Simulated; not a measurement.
NiI2:

```
CELL_PARAMETERS angstrom
1.94600 1.12352 6.54467
-1.94600 1.12352 6.54467
0.00000 -2.24705 6.54467
ATOMIC_POSITIONS crystal
I 0.75000 0.75000 0.75000
I 0.25000 0.25000 0.25000
Ni 0.00000 0.00000 0.00000
```

Base run:

- Program: an electronic-structure code
- Functional: RPBE
- Potentials or basis: built-in PAW
- Cutoff: 420 eV (not typed: the program's choice for these potentials)
- k mesh: 8 × 8 × 8
- Occupations: fermi-dirac, width 0.05 eV
- Spin: collinear spin, ferromagnetic start
- Starting moments: [0.0, 0.0, 1.0] μB

Its results: band gap on the k mesh 0.05 eV, indirect (least direct gap 0.45 eV); pressure 1.9 GPa; net moment 1.98 μB per cell; site moments I +0.22; Ni +1.30 μB; largest force 0.710 eV/Å.

Task: The run is repeated on the same cell with these changes: functional from RPBE to HSEsol; k mesh from 8 × 8 × 8 to 4 × 4 × 4. What comes out?

Result: Band gap on the k mesh 1.79 eV, indirect (least direct gap 2.25 eV); pressure -1.5 GPa; net moment 2.00 μB per cell; site moments I +0.16; Ni +1.53 μB; largest force 0.866 eV/Å.

Several settings changed at once, so the effect can't be laid on one alone.

Caveats: some runs use coarse meshes; spin-orbit coupling is left out, which moves the levels of the heavy elements; the PAW data sets come from PBE, with cores solved anew for the run's functional, which leaves a small shift of forces and pressure; the magnetic or orbital state may not be the lowest (some runs); the thresholds are loose for stress (some runs).

Wall time of the runs with 3 atoms in the input: RPBE band structure, 53 s; HSEsol band structure, 39 min. They ran on 2 threads of Intel Xeon at 2.5 GHz (Skylake/Cascade Lake). Launch command: `dft run input.yaml --threads 2 --pin off --max-ram 5632MiB --backend cpu --events-out ev --progress --plain --runs-dir out`. Each time covers all that its run computed. The hosts were shared, and the program was a development build.
